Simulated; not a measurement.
# SiRh (P2_13)

These are results of an electronic-structure code, DFT PBE, scalar-relativistic, plane waves, PAW, not measurements.

Settings: cutoff 420 eV, Γ-centred mesh 8×8×8 on the computed 8-atom cell, Gaussian smearing of 0.10 eV; no spin polarisation.

The structure is relaxed at this level of theory with its symmetry kept. Whether it is the stable form of this composition wasn't checked.

```xyz
8
Lattice="4.7180 0.0000 0.0000 0.0000 4.7180 0.0000 0.0000 0.0000 4.7180" Properties=species:S:1:pos:R:3 pbc="T T T"
Si    0.7460    1.6130    3.1050
Si    1.6130    3.1050    0.7460
Si    3.1050    0.7460    1.6130
Si    3.9720    3.9720    3.9720
Rh    3.9996    3.0774    1.6406
Rh    3.0774    1.6406    3.9996
Rh    1.6406    3.9996    3.0774
Rh    0.7184    0.7184    0.7184
```

```
Space group                                                       : P2_13 (No. 198)
Volume per atom                                                   : 13.13 Å³
Formation energy from the elements' standard states (uncorrected) : -0.789 eV/atom
Kohn–Sham band gap                                                : none (metal)
Density of states at the Fermi level                              : 0.94 states/eV per cell
Löwdin character within 0.5 eV of the Fermi level                 : Rh 4d 65 %, Si 3p 25 %
Bader charges (e)                                                 : Si (4 in the cell) 0.71, Rh (4 in the cell) -0.71
```

Cost: 1 run of about 3.2 core-minutes, on Arm Neoverse V2 (shared hosts).